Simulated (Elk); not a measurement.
## Density of states of Rb

```yaml
crystal:
  lattice:
    - [2.53818, -4.44472, 0.00000]
    - [2.53818, 4.44472, 0.00000]
    - [0.00000, 0.00000, 8.44800]
  atoms:
    - { symbol: Rb, position: [0.83971, 0.16029, 0.25000] }
    - { symbol: Rb, position: [0.16029, 0.83971, 0.75000] }
```

The cell is the one relaxed in the Materials Project (mp-975204), not relaxed further here; entries there can be hypothetical.

Theory: DFT, PBE, all-electron APW+lo, Dirac cores, scalar-relativistic bands (Elk 11.2.3 with local patches).

Sampling and basis: a Γ-centred 8×8×4 k mesh, Fermi–Dirac smearing of 0.0544 eV, R·Kmax = 8 on the mean sphere radius, lmax = 10, no spin polarisation; local orbitals for empty d or f shells were added to the species files; no run of a second program bears this one out, and levels, gaps and moments can depend on Elk's basis and start.

States per eV and cell, averaged over 0.6 eV, from -2.1 to 5.3 eV, with energies (bin centres) from the Fermi level; empty bins are left out. The partial columns, the largest 4 alone, are parts inside the muffin-tin spheres by angular momentum, or the part between the spheres (interstitial), summed over atoms of an element.

```
E (eV)  total  interstitial  Rb d  Rb s  Rb p
  -1.9   0.14          0.14  0.00  0.01  0.00
  -1.3   0.72          0.67  0.00  0.03  0.01
  -0.7   1.19          1.12  0.01  0.05  0.02
  -0.1   1.84          1.71  0.03  0.07  0.04
   0.5   2.25          2.08  0.06  0.06  0.05
   1.0   2.85          2.61  0.13  0.02  0.09
   1.6   3.59          3.22  0.26  0.02  0.09
   2.2   4.00          3.47  0.42  0.03  0.07
   2.8   3.85          3.24  0.53  0.02  0.05
   3.3   3.77          3.04  0.66  0.04  0.03
   3.9   4.45          3.54  0.78  0.07  0.06
   4.5   4.83          3.65  1.04  0.08  0.06
   5.1   5.40          3.73  1.49  0.12  0.05
```

**Question.** Which of the resolved shells contributes most within 0.3 eV of the Fermi level?

**Answer.** Rb s, with 4 % of all states there; Rb p follows with 2 %.

Timing: the Elk run behind this (2 atoms in its input) needed 2.9 min of wall time on one thread of Intel Xeon Platinum 8488C (Sapphire Rapids). Command: `OMP_NUM_THREADS=1 elk`. The host was shared with other jobs, which can slow a run.
